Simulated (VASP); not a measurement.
Zn2In2O5:

```
CELL_PARAMETERS angstrom
3.48068 0.00000 0.00000
-1.74034 3.01436 0.00000
0.00000 0.00000 23.19753
ATOMIC_POSITIONS crystal
Zn 0.66667 0.33333 0.05686
Zn 0.33333 0.66667 0.55686
Zn 0.33333 0.66667 0.31795
Zn 0.66667 0.33333 0.81795
In 0.00000 0.00000 0.18707
In 0.00000 0.00000 0.68707
In 0.66667 0.33333 0.43891
In 0.33333 0.66667 0.93891
O 0.33333 0.66667 0.03465
O 0.66667 0.33333 0.53465
O 0.66667 0.33333 0.14319
O 0.33333 0.66667 0.64319
O 0.33333 0.66667 0.23267
O 0.66667 0.33333 0.73267
O 0.66667 0.33333 0.34378
O 0.33333 0.66667 0.84378
O 0.33333 0.66667 0.44292
O 0.66667 0.33333 0.94292
```

The cell comes from a database or a generator and needn't be the stable form of this composition.

Base run:

```yaml
Program: VASP 6.6.1
Functional: r2SCAN
Potentials_or_basis: VASP PAW PBE potentials, release 64 (Zn, In_d, O)
Cutoff: 520 eV
k_mesh: 7 × 7 × 1
Occupations: fermi-dirac, width 0.02 eV
Spin: no spin polarisation
```

Its results: band gap on the k mesh 0.99 eV, direct; pressure -5.9 GPa; largest force 0.176 eV/Å.

**Question.** The run is repeated on the same cell with these changes: functional from r2SCAN to PBE; further incar settings from LREAL = Auto; ALGO = Normal; EDIFF = 1e-08; NBANDS = 95 to LREAL = Auto; ALGO = Fast; EDIFF = 1e-08; NBANDS = 95. What comes out?

**Answer.** Band gap on the k mesh 0.58 eV, direct; pressure -0.5 GPa; largest force 0.130 eV/Å.

Caveats: spin-orbit coupling is left out, which moves the levels of the heavy elements; the PAW data sets were made with another functional, which shifts forces and pressure a little (some runs).

Timing: of two timed runs behind this (inputs of 18 atoms), the shorter needed 14 min of wall time and the longer 41 min, on one MPI rank of Intel Xeon Platinum 8259CL (Skylake/Cascade Lake). Launch command: `mpirun -np 1 vasp_std > vasp.out`. The hosts were shared with other jobs, which can slow a run.
